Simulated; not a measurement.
# Ta2O5: relaxation of cell and atoms with revPBE+D3(BJ)

Crystal: Ta2O5.

```
CELL_PARAMETERS angstrom
3.84141 0.00000 0.00000
0.00000 3.86272 0.00000
-1.81894 0.00000 6.52896
ATOMIC_POSITIONS crystal
Ta 0.35047 0.00000 0.20869
Ta 0.64953 0.00000 0.79131
O 0.50000 0.00000 0.50000
O 0.81024 0.00000 0.12938
O 0.18976 0.00000 0.87062
O 0.33788 0.50000 0.20167
O 0.66212 0.50000 0.79833
```

The cell comes from a database or a generator and needn't be the stable form of this composition.

```yaml
Program: an electronic-structure code
Task: relaxation of cell and atoms
Functional: revPBE
Dispersion: D3(BJ)
Potentials_or_basis: built-in PAW
Cutoff: "420 eV (not typed: the program's choice for these potentials)"
k_mesh: 7 × 7 × 4
Occupations: fermi-dirac, width 0.05 eV
Spin: no spin polarisation
```

```
Relaxed volume                         : 14.00 Å³/atom
Relaxed cell                           : a = 3.855 Å, b = 3.878 Å, c = 6.829 Å, α = 90.00°, β = 106.26°, γ = 90.00°
Space group after relaxing (to 0.05 Å) : Cmmm (No. 65)
Energy gained by relaxing              : 1.5 meV/atom
Ionic steps                            : 8
Pressure after relaxing                : 0.0 GPa
Band gap on the k mesh                 : 2.32 eV, indirect (least direct gap 2.89 eV)
```

Step by step:
```
step  energy change (eV)  largest force (eV/Å)  volume (Å³)
   1              0.0000                0.1005        96.88
   2             -0.0049                0.0327        98.10
   3             -0.0056                0.0251        97.98
   4             -0.0060                0.0662        97.96
   5             -0.0061                0.0026        97.96
   6             -0.0104                0.0027        97.96
   7             -0.0103                0.0008        98.00
   8             -0.0105                0.0008        98.00
```

Final structure:
```yaml
crystal:
  lattice:
    - [3.85469, 0.00000, -0.02569]
    - [0.00000, 3.87772, 0.00000]
    - [-1.86890, 0.00000, 6.56855]
  atoms:
    - { symbol: Ta, position: [0.35407, 0.00000, 0.20900] }
    - { symbol: Ta, position: [0.64593, 0.00000, 0.79100] }
    - { symbol: O, position: [0.50000, 0.00000, 0.50000] }
    - { symbol: O, position: [0.81470, 0.00000, 0.13057] }
    - { symbol: O, position: [0.18530, 0.00000, 0.86943] }
    - { symbol: O, position: [0.34938, 0.50000, 0.20221] }
    - { symbol: O, position: [0.65062, 0.50000, 0.79779] }
```

Levels at points of the mesh, in eV from the valence-band top:
```
            k point  band 26  band 27  band 28  band 29  band 30  band 31
 (0.00, 0.00, 0.00)    -0.73    -0.55    -0.53     2.36     2.73     2.89
(0.00, 0.00, -0.50)    -0.78    -0.72    -0.70     2.32     2.78     2.85
```

It took 27 s on 4 threads of Arm Neoverse V2, with other jobs on the host, peak memory 0.51 GiB.

Caveat: odd divisions of the mesh miss points on the zone boundary, where band edges often lie, so the gap on the mesh can be too wide; the plane-wave basis is chosen anew once the cell has moved, so the energies of steps on either side of that aren't comparable; the pressure holds a Pulay correction of +0.6 GPa for the finite cutoff; spin-orbit coupling is left out, which moves the levels of the heavy elements; the PAW data sets come from PBE, with cores solved anew for the run's functional, which leaves a small shift of forces and pressure. A k mesh can miss the band edges.
